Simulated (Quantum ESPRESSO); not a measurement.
Write the native input for Quantum ESPRESSO 7.5 that does the following.

- Task: single point
- Functional: PBEsol
- Potentials or basis: GBRV 1.5 PBEsol
- Cutoff: 612 eV
- Density cutoff: 4898 eV
- k mesh: 8 × 8 × 4
- Occupations: fermi-dirac, width 0.05 eV
- Spin: collinear spin, ferromagnetic start
- Starting moments: [0.0, 0.0, 3.0] μB
- Mixing beta: 0.3
- Most SCF iterations: 120
- SCF threshold: 6e-10 Ry

Crystal: CrBr2.

```
Br Cr
1.0
     3.74467   -1.83106    0.00000
     3.74467    1.83106    0.00000
    -0.72685    0.00000    6.46595
Br Cr
2 1
Direct
  0.35423 0.35423 0.76677
  0.64577 0.64577 0.23323
  0.00000 0.00000 0.00000
```

The cell is a database's computed one.

The input as run:

pw.in

```
&CONTROL
  calculation = 'scf'
  prefix = 'pwscf'
  outdir = './tmp'
  pseudo_dir = './pseudo'
  tprnfor = .true.
  tstress = .true.
  disk_io = 'low'
/
&SYSTEM
  ibrav = 0
  celldm(1) = 8
  nat = 3
  ntyp = 2
  ecutwfc = 45
  ecutrho = 360
  nbnd = 24
  occupations = 'smearing'
  smearing = 'fd'
  degauss = 0.00367493
  nspin = 2
  starting_magnetization(1) = 0
  starting_magnetization(2) = 0.2143
/
&ELECTRONS
  conv_thr = 6d-10
  electron_maxstep = 120
  mixing_beta = 0.3
/
ATOMIC_SPECIES
Br    79.9040 br_pbesol_v1.4.uspp.F.UPF
Cr    51.9961 cr_pbesol_v1.5.uspp.F.UPF
CELL_PARAMETERS alat
  0.8845498546720  -0.4325240586408   0.0000000000000
  0.8845498546720   0.4325240586408   0.0000000000000
 -0.1716927205632   0.0000000000000   1.5273583845774
ATOMIC_POSITIONS crystal
Br     0.3542260000    0.3542260000    0.7667720000
Br     0.6457740000    0.6457740000    0.2332280000
Cr     0.0000000000    0.0000000000    0.0000000000
K_POINTS automatic
8 8 4 0 0 0
```

pp_density.in

```
&INPUTPP
  prefix = 'pwscf'
  outdir = './tmp'
  filplot = 'density.dat'
  plot_num = 0
/
&PLOT
  nfile = 1
  filepp(1) = 'density.dat'
  iflag = 3
  output_format = 6
  fileout = 'density.cube'
/
```

pp_potential.in

```
&INPUTPP
  prefix = 'pwscf'
  outdir = './tmp'
  filplot = 'potential.dat'
  plot_num = 11
/
&PLOT
  nfile = 1
  filepp(1) = 'potential.dat'
  iflag = 3
  output_format = 6
  fileout = 'potential.cube'
/
```

pp_spin.in

```
&INPUTPP
  prefix = 'pwscf'
  outdir = './tmp'
  filplot = 'spin.dat'
  plot_num = 6
/
&PLOT
  nfile = 1
  filepp(1) = 'spin.dat'
  iflag = 3
  output_format = 6
  fileout = 'spin.cube'
/
```

Potentials or basis: GBRV 1.5 PBEsol.

Launch:

```bash
$ OMP_NUM_THREADS=1 mpirun -n 2 pw.x -nk 2 -in pw.in > pw.out
$ OMP_NUM_THREADS=1 mpirun -n 1 pp.x -in pp_density.in > pp_density.out
$ OMP_NUM_THREADS=1 mpirun -n 1 pp.x -in pp_potential.in > pp_potential.out
$ OMP_NUM_THREADS=1 mpirun -n 1 pp.x -in pp_spin.in > pp_spin.out
```

It gave:

| Property | Result |
| --- | --- |
| Pressure | -2.3 GPa |
| Largest force | 0.382 eV/Å |
| Band gap on the k mesh | 0.39 eV, indirect (least direct gap 0.60 eV) |
| Net moment | 4.00 μB per cell |
| Absolute moment | 4.22 μB per cell |
| Site moments | Br -0.02; Cr +3.51 μB |
| Valence electrons inside the program's atomic spheres | Br 4.83; Cr 12.10 |

Caveat: this functional lacks dispersion, which binds the layers, so the pressure and a relaxed spacing across them are unreliable.

Wall time 2.9 min on 2 MPI ranks on Intel(R) Xeon(R) Platinum 8259CL CPU @ 2.50GHz (Skylake/Cascade Lake) (shared host), peak memory 0.58 GiB a rank.
